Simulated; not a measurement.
Crystal: BaAs2Pd2.

```
CELL_PARAMETERS angstrom
4.37614 0.00000 0.00000
0.00000 4.37614 0.00000
0.00000 0.00000 5.78548
ATOMIC_POSITIONS crystal
Ba 0.00000 0.00000 0.00000
Pd 0.00000 0.50000 0.50000
Pd 0.50000 0.00000 0.50000
As 0.50000 0.50000 0.27529
As 0.50000 0.50000 0.72471
```

The cell is a database's computed one.

- Program: an electronic-structure code
- Task: relaxation of cell and atoms
- Functional: PBEsol
- Dispersion: D4
- Potentials or basis: built-in PAW
- Cutoff: 420 eV (not typed: the program's choice for these potentials)
- k mesh: 6 × 6 × 5
- Occupations: fermi-dirac, width 0.05 eV
- Spin: no spin polarisation

At the start: volume 22.16 Å³/atom.

Where does the relaxation end?

It ends after 6 steps and the volume is 20.61 Å³/atom (-7.0 %); space group P4/mmm (No. 123, to 0.05 Å).

The path:
```csv
step,energy change (eV),largest force (eV/Å),volume (Å³)
1,0.0000,0.3459,110.80
2,-0.1102,0.2804,101.48
3,-0.1214,0.0698,103.34
4,-0.1223,0.0189,103.12
5,-0.1225,0.0005,103.04
6,-0.1211,0.0007,103.04
```

Final structure:
```yaml
crystal:
  lattice:
    - [4.29651, 0.00000, 0.00000]
    - [0.00000, 4.29651, 0.00000]
    - [0.00000, 0.00000, 5.58189]
  atoms:
    - { symbol: Ba, position: [0.00000, 0.00000, 0.00000] }
    - { symbol: Pd, position: [0.00000, 0.50000, 0.50000] }
    - { symbol: Pd, position: [0.50000, 0.00000, 0.50000] }
    - { symbol: As, position: [0.50000, 0.50000, 0.25734] }
    - { symbol: As, position: [0.50000, 0.50000, 0.74266] }
```

Caveat: the plane-wave basis is chosen anew once the cell has moved, so the energies of steps on either side of that aren't comparable; the PAW data sets come from PBE, with cores solved anew for the run's functional, which leaves a small shift of forces and pressure.

Time and hardware: the PBEsol+D4 cell relaxation behind this (5 atoms in its input) took 25 s of wall time on 2 threads of Intel Xeon Platinum 8259CL (Skylake/Cascade Lake), with a peak memory of 0.54 GiB. The command was `dft run input.yaml --threads 2 --pin off --max-ram 5632MiB --backend cpu --events-out ev --progress --plain --runs-dir out`. The host was shared, and the program was a development build.
